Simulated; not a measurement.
## BaPb2C2O6F2: Quadrupolar parameters

The cell is a Materials Project structure (computed, not necessarily an observed phase), taken as it stands.

Space group R-3m:H (No. 166); a = 5.2488, c = 24.0514 Å, γ = 120.00°.

```
site  Wyckoff  site symmetry       x       y       z
  Ba       3a            -3m  0.0000  0.0000  0.0000
  Pb       6c             3m  0.0000  0.0000  0.2166
   C       6c             3m  0.0000  0.0000  0.4298
   O      18h             .m  0.8571  0.1429  0.4306
   F       6c             3m  0.0000  0.0000  0.3098
```

One atom of each set is listed; the run and its k-mesh use a cell of 13 atoms with edges of 8.57, 8.57, 8.57 Å.

All values are calculated (DFT, PBE, plane waves and PAW, scalar-relativistic, 420 eV cutoff, Γ-centred 5×5×5 k-points, Fermi–Dirac smearing 0.02 eV), not measured.

Conventions: |V_zz| ≥ |V_yy| ≥ |V_xx|, η = (V_xx − V_yy)/V_zz, C_Q = eQV_zz/h.

¹³⁵Ba: I = 3/2, Q = 153.0 mb; ¹⁷O: I = 5/2, Q = -25.58 mb. Quadrupole moments are those of Pyykkö's year-2017 table.

```
site  atoms                                         first shell  V_xx, V_yy, V_zz (10²¹ V/m²)     η  C_Q (MHz)
  Ba      1                        6 O at 2.91 Å, 6 F at 3.08 Å             2.38, 2.38, -4.77  0.00      -17.6
  Pb      2                        1 F at 2.24 Å, 6 O at 2.67 Å            8.27, 8.27, -16.55  0.00          –
   C      2                                       3 O at 1.30 Å            -1.27, -1.27, 2.53  0.00          –
   O      6  1 C at 1.30 Å; also 2 Pb at 2.67 Å, 1 Ba at 2.91 Å           -1.78, -8.92, 10.70  0.67      -6.62
   F      2  1 Pb at 2.24 Å; also 1 C at 2.89 Å, 3 Ba at 3.08 Å            -2.98, -2.98, 5.95  0.00          –
```

An axis of threefold or higher order runs through Ba, Pb, C and F, so V_zz lies along it and η is zero. At O V_zz points along its bond to C (within 1°).

Pb, C, F have no stable isotope with a ground-state quadrupole moment in the table, so no C_Q is given.

Spin–orbit coupling is left out, which by the program's warning shifts gradients at and beside heavy atoms such as Pb by some per cent, and by up to a factor of two.

Hardware: 1 thread of Arm Neoverse V1 (aarch64; 8 cores open to the job, memory cap 2.5 GiB, no GPU), a shared host with a load of 0.5 a core. Wall time 24 s, CPU time 24 s, peak memory 0.63 GiB.
